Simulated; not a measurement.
Runs of the program on Ti3InC. It takes space group Pm-3m (No. 221, cubic). The conventional cell has a = 4.236 Å, b = 4.236 Å, c = 4.236 Å, α = 90.00°, β = 90.00°, γ = 90.00°. Around In (site symmetry m-3m) lie 12 Ti at 2.99 Å. Ti (site symmetry 4/mmm) is surrounded by 2 C at 2.12 Å. C (site symmetry m-3m) has 6 Ti at 2.12 Å as nearest neighbours. The cell comes from a database or a generator and needn't be the stable form of this composition.

```csv
level,cutoff (eV),gap on the mesh (eV),pressure (GPa),relaxed volume (Å³/atom)
BLYP,420,none,0.0,(b)
RPBE,420,none,0.0,(a)
LDA,420,none,0.0,14.41
revPBE,420,none,0.0,15.57
r2SCAN,500,none,0.0,15.16
PBEsol,420,none,0.0,14.81
```

Alike in all rows: task relaxation of cell and atoms; potentials or basis built-in PAW; no spin polarisation; cell relaxed; k mesh 6 × 6 × 6; smearing fermi-dirac 0.05 eV.

Estimate the missing entries.

(a) 15.67; (b) 15.83.

Caveats: the plane-wave basis is chosen anew once the cell has moved, so the energies of steps on either side of that aren't comparable; the PAW data sets come from PBE, with cores solved anew for the run's functional, which leaves a small shift of forces and pressure.

A k mesh can miss the band edges, and the runs leave out spin-orbit coupling on In.

A gap of «none» marks a metal or a gap under the smearing width.

Runs at the PBE level aren't shown here.

Wall-clock times with 5 atoms in the input: revPBE cell relaxation, 8.5 s; LDA cell relaxation, 11 s; RPBE cell relaxation, 11 s; BLYP cell relaxation, 11 s; PBEsol cell relaxation, 11 s; r2SCAN cell relaxation, 18 s. They ran on 2 threads of Arm Neoverse V1. Each time covers all that its run computed. The hosts were shared with other jobs. The program was a development build.
